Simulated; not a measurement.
**SrPd$_{5}$: how the axes shrink under pressure**

SrPd$_{5}$, P6/mmm, a = 5.414 Å, c = 4.385 Å. The structure is a COD entry; whether it is the stable form wasn't checked. The program: r2SCAN, PAW, 500 eV, Γ-centred 12×12×8 mesh on 6 atoms, Gaussian smearing 0.10 eV; no spin polarisation. Cell and atoms are relaxed at each pressure, and no other structure is tried, so the rows at high pressure may lie past a change of phase. y = 100 ln(c/c0) with c0 = 4.3850 Å, so nearly a change in per cent. The pressures are the targets, met within 0.04 GPa.

```
P (GPa) y  100 ln(a/a0)
   -3.0   0.52          1.13
    0.0   0.00          0.00
    3.0  -0.59         -0.87
    8.0      ?             ?
   15.0  -2.27         -3.72
```

Task: Fit y = c1 P + c2 P² to the other rows, give the linear compressibility along c, and predict the missing y.

Result: Least squares on the rows shown. y = −0.1815 P + 0.001990 P². The linear compressibility along c is −c1/100 = 1.81 per TPa, against 3.38 along a from the same fit to the last column (its missing entry is -2.23): the crystal is softer along a at low pressure. At P = 8.0 the fit asked for gives -1.32. The run gave -1.31, so the fit is 0.01 too low, within the rms miss on the fitted rows (0.04).

Run times: 5 of the runs behind this (inputs of 6 atoms) needed 3.5 to 6.2 min of wall time each (median 5.8 min), on one thread of Arm Neoverse V1 or Intel Xeon Platinum 8488C (Sapphire Rapids). Of these: r2SCAN cell relaxation, 3.5 min. The hosts were shared with other jobs. The program was a development build.
